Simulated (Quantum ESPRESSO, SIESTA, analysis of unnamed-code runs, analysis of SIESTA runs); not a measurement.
# Al_i (6-fold void) in AlN (P6_3mc): how far do the levels depend on the k-points? (SIESTA)

Question: at which Fermi levels does Al_i (6-fold void) in AlN (P6_3mc) change its charge, and how much of the answer depends on the k-points? The model is a cell of 72 host atoms with 1 Al put in.

Program: SIESTA 5.4.2. Level of theory: SIESTA numerical-orbital DFT, PBEsol, DZP basis, PseudoDojo 0.4.1 potentials converted to PSML; charged supercells in a uniform background, point-charge correction with alignment at far sites; the defect is named by its starting site, which the atom put in leaves on relaxing, at some charges or all. Results are calculated unless marked as measured.

This is a report of a sequence of runs, with most program output left out.

### Step 1. Set-up

The cell holds 73 atoms: 37 Al and 36 N. Its edges and angles: a = 9.367 Å, b = 9.367 Å, c = 10.011 Å, α = 90.0°, β = 90.0°, γ = 120.0°. It derives from AlN (space group P6_3mc). Nearest the centre at fractional (0.667, 0.667, 0.345): Al73 at 0.00 Å, N67 at 2.04 Å, N43 at 2.04 Å, N35 at 2.04 Å, Al65 at 2.04 Å, Al33 at 2.04 Å, Al41 at 2.04 Å, Al66 at 2.38 Å.

As a file:

The host's dielectric constants go in as inputs: (4.46, 4.46, 4.69) for the electrons alone, (8.01, 8.01, 9.50) with the ions, from a response run on this crystal (DFPT, PBEsol, Quantum ESPRESSO) at that run's own cell.

The cell's shortest repeat is 9.4 Å.

The primitive cell was relaxed at this level beforehand, to 42.26 Å³.

The defect-free supercell was relaxed beforehand, from displaced atoms: they ended at most 0.01 Å from the sites they started about, so the symmetric structure holds.

### Step 2. Band edges

Levels are counted from the valence top, which comes from the unit cell, dense mesh; the energy of the host comes from the defect-free supercell at the defects' own k-points, so that the host's part of the sampling error cancels.

Input file host.fdf:

```
SystemName                      AlN
SystemLabel                     host
NumberOfSpecies                 2
NumberOfAtoms                   4
%block ChemicalSpeciesLabel
  1   13 Al
  2    7 N
%endblock ChemicalSpeciesLabel
LatticeConstant                 1.0 Ang
%block LatticeVectors
     3.122353000    -0.000006000     0.000000000
    -1.561181000     2.704034000     0.000000000
     0.000000000     0.000000000     5.005415000
%endblock LatticeVectors
AtomicCoordinatesFormat         Fractional
%block AtomicCoordinatesAndAtomicSpecies
     0.666665682     0.333334566     0.499261899  1
     0.333334318     0.666665434     0.999261799  1
     0.666667319     0.333332717     0.880714386  2
     0.333332681     0.666667283     0.380714486  2
%endblock AtomicCoordinatesAndAtomicSpecies
%block kgrid.MonkhorstPack
   12   0   0  0.00
    0  12   0  0.00
    0   0   6  0.00
%endblock kgrid.MonkhorstPack
XC.Functional                   GGA
XC.Authors                      PBEsol
PAO.BasisSize                   DZP
PAO.EnergyShift                 0.005 Ry
Mesh.Cutoff                     300 Ry
OccupationFunction              FD
ElectronicTemperature           0.01 eV
MaxSCFIterations                150
SCF.MustConverge                true
SCF.Mixer.Method                Pulay
SCF.Mixer.Weight                0.2
SCF.Mixer.History               10
SCF.DM.Tolerance                1.0e-4
SCF.H.Tolerance                 1.0e-3 eV
WriteForces                     true
Charge.Mulliken                 end
```

Command:

```
$ OMP_NUM_THREADS=1 siesta host.fdf > host.out
```

The job ended after 59 s (1 MPI rank of Arm Neoverse V1, shared host; peak memory 0.25 GiB).

The gap at this level is 4.15 eV.

Test of the sampling: at one point at (¼, ¼, ¼) the host's energy lies 16 meV an atom below its value on the primitive cell's dense mesh, close enough for the relaxations, while formation energies at this sampling may be off by a tenth of an eV or more.

### Step 3. Relaxing each charge state

Each state starts from the atoms near the defect displaced at random, so that no symmetry of the ideal site is imposed. An odd electron count needs spin polarisation, and the total moment is held fixed to keep the state apart from its neighbours in spin. Charge +2 is shown in full.

Input file defect.fdf:

```
SystemName                      Al37N36
SystemLabel                     defect
NumberOfSpecies                 2
NumberOfAtoms                   73
%block ChemicalSpeciesLabel
  1   13 Al
  2    7 N
%endblock ChemicalSpeciesLabel
LatticeConstant                 1.0 Ang
%block LatticeVectors
     9.367059000    -0.000018000     0.000000000
    -4.683543000     8.112102000     0.000000000
     0.000000000     0.000000000    10.010830000
%endblock LatticeVectors
AtomicCoordinatesFormat         Fractional
%block AtomicCoordinatesAndAtomicSpecies
     0.222221894     0.111111522     0.249630950  1
     0.111111439     0.222221811     0.499630900  1
     0.222222440     0.111110906     0.440357193  2
     0.111110894     0.222222428     0.190357243  2
     0.222221894     0.111111522     0.749630950  1
     0.111111439     0.222221811     0.999630900  1
     0.222222440     0.111110906     0.940357193  2
     0.111110894     0.222222428     0.690357243  2
     0.227301179     0.449712553     0.250851385  1
     0.111111439     0.555555145     0.499630900  1
     0.220774934     0.447249985     0.436798626  2
     0.111110894     0.555555761     0.190357243  2
     0.222221894     0.444444855     0.749630950  1
     0.111111439     0.555555145     0.999630900  1
     0.222222440     0.444444239     0.940357193  2
     0.111110894     0.555555761     0.690357243  2
     0.222221894     0.777778189     0.249630950  1
     0.106875379     0.888567267     0.496415875  1
     0.222222440     0.777777572     0.440357193  2
     0.106131680     0.883412388     0.189432999  2
     0.222221894     0.777778189     0.749630950  1
     0.111111439     0.888888478     0.999630900  1
     0.222222440     0.777777572     0.940357193  2
     0.111110894     0.888889094     0.690357243  2
     0.555555227     0.111111522     0.249630950  1
     0.448904165     0.220923974     0.498634250  1
     0.555555773     0.111110906     0.440357193  2
     0.445383177     0.219494205     0.194283384  2
     0.555555227     0.111111522     0.749630950  1
     0.444444773     0.222221811     0.999630900  1
     0.555555773     0.111110906     0.940357193  2
     0.444444227     0.222222428     0.690357243  2
     0.558410004     0.442505387     0.246521320  1
     0.449903343     0.556164999     0.500834180  1
     0.557764944     0.446309346     0.435749062  2
     0.447023121     0.557182744     0.185831859  2
     0.549875474     0.439708134     0.748848011  1
     0.438592604     0.553099976     0.998126466  1
     0.552721522     0.444568313     0.944551420  2
     0.450225625     0.556600233     0.690474667  2
     0.550065638     0.772621298     0.249883715  1
     0.438336872     0.885164767     0.499393416  1
     0.550593666     0.778367599     0.439635881  2
     0.448184295     0.886518982     0.190216228  2
     0.559092452     0.782020226     0.753003468  1
     0.444444773     0.888888478     0.999630900  1
     0.559100966     0.780020776     0.936295277  2
     0.444444227     0.888889094     0.690357243  2
     0.884991551     0.107229718     0.246210212  1
     0.777778106     0.222221811     0.499630900  1
     0.894280327     0.111800018     0.441885479  2
     0.777777560     0.222222428     0.190357243  2
     0.888888561     0.111111522     0.749630950  1
     0.777778106     0.222221811     0.999630900  1
     0.888889106     0.111110906     0.940357193  2
     0.777777560     0.222222428     0.690357243  2
     0.885133915     0.440463773     0.253068135  1
     0.779385232     0.560850010     0.497266760  1
     0.893789565     0.447728992     0.437430180  2
     0.782357300     0.558510583     0.193641525  2
     0.888888561     0.444444855     0.749630950  1
     0.775593757     0.555430128     0.995048990  1
     0.888889106     0.444444239     0.940357193  2
     0.777792448     0.556884511     0.685518104  2
     0.892729369     0.782392531     0.246646744  1
     0.775489252     0.892567309     0.500697626  1
     0.893586331     0.778497373     0.443209406  2
     0.780078415     0.887865277     0.194520275  2
     0.892852319     0.777950983     0.753060792  1
     0.773704631     0.884054395     0.996947766  1
     0.888696220     0.775578363     0.944945252  2
     0.772698529     0.887707957     0.687829120  2
     0.661597683     0.661227219     0.345826197  1
%endblock AtomicCoordinatesAndAtomicSpecies
%block kgrid.MonkhorstPack
    1   0   0  0.25
    0   1   0  0.25
    0   0   1  0.25
%endblock kgrid.MonkhorstPack
XC.Functional                   GGA
XC.Authors                      PBEsol
PAO.BasisSize                   DZP
PAO.EnergyShift                 0.005 Ry
Mesh.Cutoff                     300 Ry
NetCharge                       2.0
Spin                            polarized
%block DM.InitSpin
    35   0.200
    43   0.200
    65   0.200
    67   0.200
    73   0.200
%endblock DM.InitSpin
Spin.Fix                        true
Spin.Total                      1.0
OccupationFunction              FD
ElectronicTemperature           0.01 eV
MaxSCFIterations                150
SCF.MustConverge                true
SCF.Mixer.Method                Pulay
SCF.Mixer.Weight                0.1
SCF.Mixer.History               10
SCF.DM.Tolerance                3.0e-4
SCF.H.Tolerance                 3.0e-3 eV
WriteForces                     true
Charge.Mulliken                 end
SaveRho                         true
SaveElectrostaticPotential      true
Charge.Hirshfeld                end
Charge.Voronoi                  end
MD.TypeOfRun                    Broyden
MD.Steps                        90
MD.MaxForceTol                  0.04 eV/Ang
MD.MaxDispl                     0.15 Ang
WriteCoorStep                   true
AtomCoorFormatOut               Fractional
```

Command:

```
$ OMP_NUM_THREADS=1 siesta defect.fdf > defect.out
```

Wall time 2.6 h (1 MPI rank); peak memory 2.3 GiB.

The steps and moves of this run count from the displaced start.

The steps of the relaxation:

| step | energy less that of the first step (eV) | largest force (eV/Å) |
| --- | --- | --- |
| 0 | 0.0000 | 8.4280 |
| 1 | -3.9878 | 3.4962 |
| 2 | -4.7559 | 1.7016 |
| 3 | -5.1832 | 0.7515 |
| 4 | -5.3758 | 0.5094 |
| 5 | -5.4988 | 0.3673 |
| 6 | -5.5776 | 0.2498 |
| 7 | -5.6267 | 0.1186 |
| 8 | -5.6415 | 0.0815 |
| 9 | -5.6489 | 0.0526 |
| 10 | -5.6517 | 0.0301 |

The atoms that moved most (Å):

```
atom      dx      dy      dz  length
Al73   0.021   0.044   0.296   0.300
Al58   0.159  -0.128   0.197   0.284
Al34  -0.198  -0.095   0.162   0.273
Al41  -0.023   0.067  -0.259   0.268
Al33  -0.033  -0.044  -0.221   0.228
Al65   0.039  -0.008  -0.221   0.225
Al66   0.041   0.146   0.162   0.222
 N64   0.025  -0.020   0.143   0.147
```

Neighbours of Al73 at the end:

| atom | distance (Å) |
| --- | --- |
| N43 | 1.865 |
| N67 | 1.867 |
| N35 | 1.867 |
| Al41 | 2.397 |
| Al33 | 2.398 |
| Al65 | 2.399 |
| Al58 | 2.431 |
| Al34 | 2.433 |
| Al66 | 2.433 |

Energies on the run's own zero. States near gap, by row:

```csv
spin,k,band,energy (eV),filled by count
up,0,141,-8.691,1
up,0,142,-8.67,1
up,0,143,-8.626,1
up,0,144,-8.514,1
up,0,145,-5.034,1
up,0,146,-3.496,0
up,0,147,-3.383,0
up,0,148,-3.106,0
up,0,149,-3.042,0
down,0,140,-8.861,1
down,0,141,-8.679,1
down,0,142,-8.65,1
down,0,143,-8.617,1
down,0,144,-8.502,1
down,0,145,-4.236,0
down,0,146,-3.447,0
down,0,147,-3.341,0
down,0,148,-3.064,0
```

Spin density in the ac plane at fractional y = 0.667, through the centre, with atoms of Al within 0.45 Å of it.

Ten even steps from '_' (0.00 e/Å³) to '@' (0.19 e/Å³), each cell a mean:
```
____________________________________________________
____________________________________________________
____________________________________________________
____________________________________________________
____________________________________________________
____________________________________________________
____________________________________________________
____________________________________________________
____________________________________________________
____________________________________________________
____________________________________________________
____________________________________________________
____________________________________________________
____________________________________________________
____________________________________________________
____________________________..::--------..__________
____________________________::++%%@@@@**::__________
____________________________..--**%%##==..__________
______________________________..::--::..____________
____________________________________________________
____________________________________________________
____________________________________________________
____________________________________________________
____________________________________________________
```
Columns run along a (9.4 Å), rows up along c (10.0 Å). Atoms in or near the plane, at fractional coordinates: Al at (0.67, 0.38).

Electrostatic potential energy in the ac plane at fractional y = 0.667, through the centre, with atoms of Al within 0.45 Å of it. With pseudopotentials it is smooth inside the atoms' cores, unlike the true potential.

Values in eV, 13 rows by 16 columns, each cell a mean:
```
 -4  -7 -12 -11  -6  -4  -6 -11 -12  -7  -4  -5  -9 -13  -9  -5
 -4  -4  -6  -6  -4  -4  -4  -6  -7  -5  -4  -4  -5  -7  -6  -4
 -5  -7 -11 -10  -6  -5  -6 -11 -12  -8  -5  -6  -9 -12  -9  -6
 -5  -8 -14 -12  -6  -5  -6 -12 -13  -8  -5  -5  -9 -14 -10  -5
 -4  -5  -7  -7  -4  -4  -5  -7  -7  -5  -4  -4  -5  -7  -6  -4
 -5  -7 -10  -9  -6  -5  -7 -10  -9  -6  -5  -5  -7 -10  -9  -6
 -6  -9 -14 -13  -7  -6  -8 -12 -12 -10 -11 -11 -10 -13 -11  -6
 -4  -5  -9  -8  -5  -4  -4  -7 -10 -15 -17 -17 -13  -9  -6  -4
 -4  -6  -8  -7  -5  -4  -5  -6  -8 -15 -17 -16 -13  -7  -5  -4
 -5  -8 -14 -13  -7  -5  -7 -11 -12 -10 -10  -9 -10 -13 -10  -6
 -4  -6 -11  -9  -5  -4  -6 -11 -12  -7  -4  -4  -8 -13 -10  -5
 -4  -5  -7  -6  -4  -4  -5  -7  -7  -5  -4  -4  -6  -7  -6  -4
 -5  -8 -13 -12  -7  -5  -7 -11 -12  -7  -5  -5  -9 -13 -10  -6
```
Columns run along a (9.4 Å; values clipped at the 3rd and 97th percentile), rows up along c (10.0 Å). Atoms in or near the plane, at fractional coordinates: Al at (0.67, 0.38).

The states that were run, at one point at (¼, ¼, ¼), on 1 MPI rank of Arm Neoverse V1, shared host:

```csv
charge,moment (μB),outcome,structures computed,largest displacement of a host atom from its site (Å),lowest empty less highest filled level (eV),time
+3,0,converged,10,0.30,4.79,85 min
+1,0,converged,12,0.29,1.70,1.8 h
+2,1,converged,11,0.26,0.80,2.6 h
0,1,converged,11,0.25,0.55,2.8 h
```

Against the host's sites the lattice moves most at charge +3 (0.30 Å); the smallest move among the states is 0.25 Å.

At charge 0 the atom put in ends 0.47 Å from where it was put, so the defect's name tells the start alone.

### Step 4. Corrections and levels

A charged cell interacts with its images and the background. The point-charge term, screened by the static dielectric constant, takes that out, and the potential far from the defect is aligned with the host's. Chemical potentials: Al (fcc) and N (N2 molecule), run alike.

By state, in eV; the first energy still holds the atoms taken out or put in:

```
charge  moment (μB)  energy over the host, electrons at the valence top  point-charge term  potential shift at far sites  its spread  correction
     0            1                                             -52.744              0.000                             -           -       0.000
    +1            0                                             -57.438              0.266                        -0.202       0.099       0.064
    +2            1                                             -60.772              1.063                        -0.210       0.067       0.643
    +3            0                                             -64.560              2.393                        -0.211       0.068       1.758
```

Potentials at atomic sites for charge +1, some of the atoms; distances and the model charge refer to the site on which the defect was built:

```csv
atom,distance from that site (Å),potential less the host's (eV),point-charge model (eV)
N67,2.065,-0.541,-0.306
N60,2.590,-0.128,-0.158
N11,3.751,-0.506,0.015
Al42,3.928,-0.218,0.031
Al70,4.033,-0.040,0.029
Al69,4.468,-0.220,0.053
N48,4.995,-0.149,0.095
N52,5.008,-0.086,0.064
N15,5.482,-0.213,0.110
Al54,5.880,0.049,0.110
N31,6.259,-0.046,0.120
```

Over the charge states the far sites scatter by a standard deviation of up to 0.10 eV about the model once its mean shift is taken off, which is the uncertainty of the alignment.

Limit set by the element alone; other compounds of these elements are not counted. Chemical potentials from the elements' reference states: Al 0.00 eV, N -3.35 eV. Formation energies (Al-rich), with the Fermi level at the valence top and at the conduction bottom (gap 4.15 eV):

```csv
charge,at valence top (eV),at conduction bottom (eV),correction included (eV)
+3,0.27,12.73,1.76
+2,2.94,11.25,0.64
+1,5.70,9.85,0.06
0,10.33,10.33,0.00
```

| Fermi level (eV) | lowest formation energy (eV) |
| --- | --- |
| 0.00 | 0.27 |
| 0.38 | 1.40 |
| 0.75 | 2.54 |
| 1.13 | 3.67 |
| 1.51 | 4.80 |
| 1.89 | 5.93 |
| 2.27 | 7.07 |
| 2.64 | 8.21 |
| 3.02 | 8.72 |
| 3.40 | 9.10 |
| 3.78 | 9.48 |
| 4.15 | 9.85 |

(Continued in part 2 of 2.)

[Logs are printed without paths, hosts, clocks, repeated set-up lines and the standing remarks that a program may print on its own settings, such as how far it seeks lower states.]

[Hosts, paths, dates, database ids (printed as entryN), source tags and the programs' standing remarks are cut or masked in the printed files.]

[For some hosts the program warned that the k-mesh of the response run may be too coarse for force constants and the static dielectric constant; such warnings are not shown here.]

[Charge tables in the logs are Mulliken or Hirshfeld populations, whose sizes and signs can differ; where basis functions stand at a vacancy, SIESTA counts their charge against the missing atom's valence.]

[In relaxation paths of CP2K, step 0 can be the structure after the first move, since the trajectory file begins there, and the last row can be the final structure solved once more.]

[This study's Quantum ESPRESSO runs used version 7.5.]
